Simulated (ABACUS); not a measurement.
## InTe under changes of volume

One of the cells (29.218 Å³/atom); the others are scaled copies at fixed shape and fractional positions:

```
Te In
1.0
     0.00000    3.08000    3.08000
     3.08000    0.00000    3.08000
     3.08000    3.08000    0.00000
Te In
1 1
Direct
  0.50000 0.50000 0.50000
  0.00000 0.00000 0.00000
```

* Program: ABACUS 3.10.1
* Functional: PBEsol
* Potentials or basis: PseudoDojo NC SR 0.4.1 PBEsol standard
* Cutoff: 1129 eV
* Density cutoff: 4517 eV
* Basis: plane waves
* k mesh: 8 × 8 × 8
* Occupations: fermi-dirac, width 0.05 eV
* Spin: no spin polarisation

| volume (Å³/atom) | energy over the lowest point (meV/atom) | pressure (GPa) |
| --- | --- | --- |
| 27.465 | 20.50 | 3.8 |
| 28.049 | 9.27 | 2.4 |
| 28.634 | 2.62 | 1.2 |
| 29.218 | 0.00 | 0.2 |
| 29.802 | 0.93 | -0.7 |
| 30.387 | 5.02 | -1.5 |
| 30.971 | ? | ? |

Q: What does the run at 30.971 Å³/atom give?

A: Energy over the lowest point 11.95 meV/atom; pressure -2.3 GPa.

Worked out: A Birch-Murnaghan fit of order 3 (a polynomial in V^(-2/3)) to the other rows has its minimum at 29.35 Å³/atom with B0 = V·E''(V) = 48 GPa and B' = 5.3. It gives 11.86 meV/atom at 30.971 Å³/atom, against the run's 11.95, and -dE/dV = -2.2 GPa, against -2.3.

Energies are extrapolated to zero smearing.

Cost: 7 timed runs behind this (PBEsol equation of state; inputs of 2 atoms) took 9.7 to 15 s of wall time each (median 11 s), on 4 MPI ranks of Intel Xeon Platinum 8375C (Ice Lake). Launch command: `OMP_NUM_THREADS=1 mpirun -np 4 abacus > log`. The hosts were shared with other jobs.
